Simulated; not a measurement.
Crystal: MgZnO2.

```
CELL_PARAMETERS angstrom
3.30570 0.00000 0.00000
-1.65285 2.86282 0.00000
0.00000 0.00000 5.20910
ATOMIC_POSITIONS crystal
Zn 0.66667 0.33333 0.00318
Mg 0.33333 0.66667 0.49674
O 0.66667 0.33333 0.38934
O 0.33333 0.66667 0.88273
```

The cell comes from a database or a generator and needn't be the stable form of this composition.

Base run:

| Quantity | Value |
| --- | --- |
| Program | unnamed code |
| Functional | PBE |
| Potentials or basis | all-electron LAPW, scalar-relativistic |
| Cutoff | 381 eV (chosen from the basis error) |
| Basis error allowed | 0.002 eV/atom |
| k mesh | 9 × 9 × 5 |
| Occupations | fermi-dirac, width 0.05 eV |
| Spin | no spin polarisation |

Its results: band gap on the k mesh 1.73 eV, direct; pressure -0.7 GPa; largest force 0.032 eV/Å.

Task: The run is repeated on the same cell with these changes: functional from PBE to r2SCAN. What comes out?

Result: Band gap on the k mesh 2.22 eV, direct; pressure -5.4 GPa; largest force 0.117 eV/Å.

r2SCAN gives the wider gap, since meta-GGAs in the generalised Kohn-Sham scheme recover part of the derivative discontinuity.

Wall-clock times with 4 atoms in the input: PBE band structure, 48 s; r2SCAN band structure, 52 s. They ran on 2 threads of Intel Xeon at 2.7 GHz. This isn't a like-for-like benchmark. The hosts were shared, and the program was a development build.
